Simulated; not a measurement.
A film clamped to a substrate in Rb₂Te

These are results of DFT PBE, scalar-relativistic, plane waves, PAW, not measurements. Cutoff 420 eV, Γ-centred 6×6×6 k-points, Gaussian smearing of 0.05 eV. No spin polarisation. Energies are free energies at this smearing, counted from the undisturbed cell; pressure is positive in compression.

The undisturbed cell (as given, not relaxed at this level; it stands at 0.2 GPa, and it needn't be the usual structure):

```
Rb Te
1.0
     0.00000    4.28110    4.28110
     4.28110    0.00000    4.28110
     4.28110    4.28110    0.00000
Rb Te
2 1
Direct
  0.25000 0.25000 0.25000
  0.75000 0.75000 0.75000
  0.00000 0.00000 0.00000
```

The cell (3 atoms, V0 = 156.93 Å³) is strained by p along both x and y and by q along z, fractional coordinates fixed. τp = (1/V0) ∂E/∂p = (σxx + σyy)(1 + p)(1 + q) and τq = (1/V0) ∂E/∂q = σzz(1 + p)², with tension positive.

| p | q | ΔE (meV/atom) | τp (GPa) | τq (GPa) |
| --- | --- | --- | --- | --- |
| 0.000 | 0.000 | 0.00 | -0.33 | -0.16 |
| -0.025 | 0.000 | 8.75 | -1.85 | -0.61 |
| 0.025 | 0.000 | 2.78 | 0.98 | 0.18 |
| 0.000 | -0.025 | 3.46 | -0.75 | -0.69 |
| 0.000 | 0.025 | 0.69 | 0.04 | 0.33 |

Get the second derivatives of the energy density.

Central differences give A = ∂τp/∂p = 57 GPa (C11 + C22 + 2 C12), C = ∂τq/∂q = 20.3 GPa (C33) and the cross term B = ∂τq/∂p = 15.9 GPa (C13 + C23); ∂τp/∂q = 15.8 GPa must equal B, and any difference shows higher-order terms. The ions are clamped. In a cubic crystal C11 = C = 20.3, C12 = B/2 = 7.9 GPa and A should be 2(C11 + C12) = 57 GPa; the bulk modulus is (C11 + 2 C12)/3 = 12.1 GPa.

A film of this crystal grows with z along the normal on a substrate that imposes p. How does its thickness respond, and what does the misfit cost?

Count p and q from the stress-free cell. A free surface needs τq = 0, so q = −(B/C) p = -0.78 p. The energy density left is (A − B²/C) p²/2 = M p², with the biaxial modulus M = 22.1 GPa; a misfit of 1 % costs 0.72 meV/atom, against 0.92 meV/atom if the thickness were held.

Cost: 19 of the runs behind this (PBE single point; inputs of 3 atoms) took 4.8 to 11 s of wall time each (median 9 s), on one thread (processor not recorded). The program was a development build.
